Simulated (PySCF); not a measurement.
Set up this calculation in PySCF 2.14.0, as an ASE script.

| Quantity | Value |
| --- | --- |
| Task | equation of state |
| Functional | revPBE |
| Dispersion | D4 |
| Potentials or basis | DZVP-MOLOPT-SR/GTH-PBE (potentials made for PBE) |
| k mesh | 6 × 6 × 6 |
| Occupations | fermi-dirac, width 0.05 eV |
| Spin | no spin polarisation |
| Symmetry | no |
| Density cutoff | 50 Ha |
| Exponents discarded below (exp_to_discard) | 0.02 1/bohr^2 |
| Potentials | Bi GTH-PBE-q5, Se GTH-PBE-q6 |
| Three-body dispersion term | yes |
| Coulomb method | multigrid |

BiSe:

```
Bi Se
1.0
     0.00000    2.99500    2.99500
     2.99500    0.00000    2.99500
     2.99500    2.99500    0.00000
Bi Se
1 1
Direct
  0.00000 0.00000 0.00000
  0.50000 0.50000 0.50000
```

Measurements of this composition are mostly on another form, of space group No. 164.

The input as run:

run.py

```python
import json
import numpy as np
from pyscf.pbc import gto
from pyscf.dispersion import dftd4

symbols = ['Bi', 'Se']
frac = np.array([[0.0, 0.0, 0.0], [0.5, 0.5, 0.5]])
cells = [
    [[0.0, 2.9338604, 2.9338604], [2.9338604, 0.0, 2.9338604], [2.9338604, 2.9338604, 0.0]],
    [[0.0, 2.95452206, 2.95452206], [2.95452206, 0.0, 2.95452206], [2.95452206, 2.95452206, 0.0]],
    [[0.0, 2.97489872, 2.97489872], [2.97489872, 0.0, 2.97489872], [2.97489872, 2.97489872, 0.0]],
    [[0.0, 2.995, 2.995], [2.995, 0.0, 2.995], [2.995, 2.995, 0.0]],
    [[0.0, 3.01483502, 3.01483502], [3.01483502, 0.0, 3.01483502], [3.01483502, 3.01483502, 0.0]],
    [[0.0, 3.03441241, 3.03441241], [3.03441241, 0.0, 3.03441241], [3.03441241, 3.03441241, 0.0]],
    [[0.0, 3.0537404, 3.0537404], [3.0537404, 0.0, 3.0537404], [3.0537404, 3.0537404, 0.0]],
]
e_dft = [-407.369177, -407.451397, -407.519438, -407.574693, -407.618414, -407.651731, -407.675667]  # eV, free energies of the revPBE runs on these cells
e_disp = []
for a, e in zip(cells, e_dft):
    cell = gto.M(a=a, atom=list(zip(symbols, frac @ np.array(a))), basis={'Bi': 'DZVP-MOLOPT-SR-GTH-q5', 'Se': 'DZVP-MOLOPT-SR-GTH-q6'}, pseudo={'Bi': 'GTH-PBE-q5', 'Se': 'GTH-PBE-q6'}, verbose=0)
    d = dftd4.DFTD4Dispersion(cell, xc='revpbe', atm=True).get_dispersion()['energy'] * 27.211386245988
    e_disp.append(float(d))
    print('V = %10.4f A^3   E(DFT) = %14.6f   E(disp) = %10.6f   sum = %14.6f eV' % (abs(np.linalg.det(a)), e, d, e + d))
json.dump(e_disp, open('results.json', 'w'))
```

Potentials or basis: DZVP-MOLOPT-SR/GTH-PBE (potentials made for PBE).

The run is started by

```sh
$ python -u run.py > log
```

It gave:

The equilibrium volume is 27.96 Å³/atom. The bulk modulus is 64 GPa. The pressure derivative of the bulk modulus is 4.5.

Caveat: the potentials were made for another functional, which shifts forces and pressure; the basis of atomic orbitals isn't converged, which shifts pressures, moduli and gaps.

Run time: 9.9 min on 4 threads of Arm Neoverse V1 (shared host).
